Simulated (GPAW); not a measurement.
The system is SnO2 (Cassiterite).

```
Sn O
1.0
     4.73800    0.00000    0.00000
     0.00000    4.73800    0.00000
     0.00000    0.00000    3.18650
Sn O
2 4
Cartesian
  2.3690 2.3690 1.5933
  0.0000 0.0000 0.0000
  3.8240 0.9140 1.5933
  3.2830 3.2830 0.0000
  0.9140 3.8240 1.5933
  1.4550 1.4550 0.0000
```

| Item | Value |
| --- | --- |
| Program | GPAW 26.7.0 |
| Task | relaxation of cell and atoms |
| Functional | PBE |
| Dispersion | D3 |
| Potentials or basis | GPAW PAW data sets (gpaw-data 1.2.1) |
| Cutoff | 800 eV |
| Basis | pw |
| k mesh | 4 × 4 × 5 |
| Occupations | fermi-dirac, width 0.05 eV |
| Spin | no spin polarisation |

At the start: pressure 7.3 GPa; volume 11.92 Å³/atom.

**Question.** How do energy, volume and symmetry change on relaxing?

**Answer.** Over 25 steps the energy falls by 9.9 meV/atom and the volume is 12.32 Å³/atom (+3.4 %); space group P4_2/mnm (No. 136, to 0.05 Å).

Step by step:
```
step  energy change (eV)  largest force (eV/Å)  pressure (GPa)  volume (Å³)
   1              0.0000                0.2646            7.29        71.53
   2             -0.0111                0.1888            6.57        71.73
   3             -0.0277                0.0616            5.27        72.10
   4             -0.0425                0.0753            3.57        72.62
   5             -0.0517                0.1727            1.70        73.25
   6             -0.0556                0.1944           -0.05        73.90
   7             -0.0559                0.1838           -0.03        73.90
   8             -0.0566                0.1631           -0.01        73.89
   9             -0.0575                0.1336            0.03        73.89
  10             -0.0583                0.0967            0.08        73.89
  11             -0.0589                0.0545            0.14        73.89
  12             -0.0592                0.0094            0.19        73.90
  13             -0.0592                0.0336            0.24        73.91
  14             -0.0592                0.0329            0.23        73.91
  15             -0.0592                0.0320            0.23        73.91
  16             -0.0592                0.0306            0.23        73.91
  17             -0.0592                0.0288            0.22        73.91
  18             -0.0593                0.0266            0.21        73.91
  19             -0.0593                0.0240            0.20        73.92
  20             -0.0593                0.0212            0.19        73.92
  21             -0.0593                0.0177            0.18        73.92
  22             -0.0594                0.0135            0.16        73.93
  23             -0.0594                0.0087            0.15        73.93
  24             -0.0594                0.0034            0.12        73.94
  25             -0.0594                0.0022            0.10        73.95
```

Final structure:
```xyz
6
Lattice="4.7891 0.0000 0.0000 0.0000 4.7891 0.0000 0.0000 0.0000 3.2241" Properties=species:S:1:pos:R:3 pbc="T T T"
Sn    2.3946    2.3946    1.6120
Sn    0.0000    0.0000    0.0000
O     3.8609    0.9282    1.6120
O     3.3227    3.3227    0.0000
O     0.9282    3.8609    1.6120
O     1.4664    1.4664    0.0000
```

Caveat: the k mesh is coarse; the real-space grid changes only in steps as the cell moves.

Cost: the PBE+D3 cell relaxation behind this (6 atoms in its input) took 14 min on one thread of Intel Xeon at 2.7 GHz. The host was shared, so the time is rough.
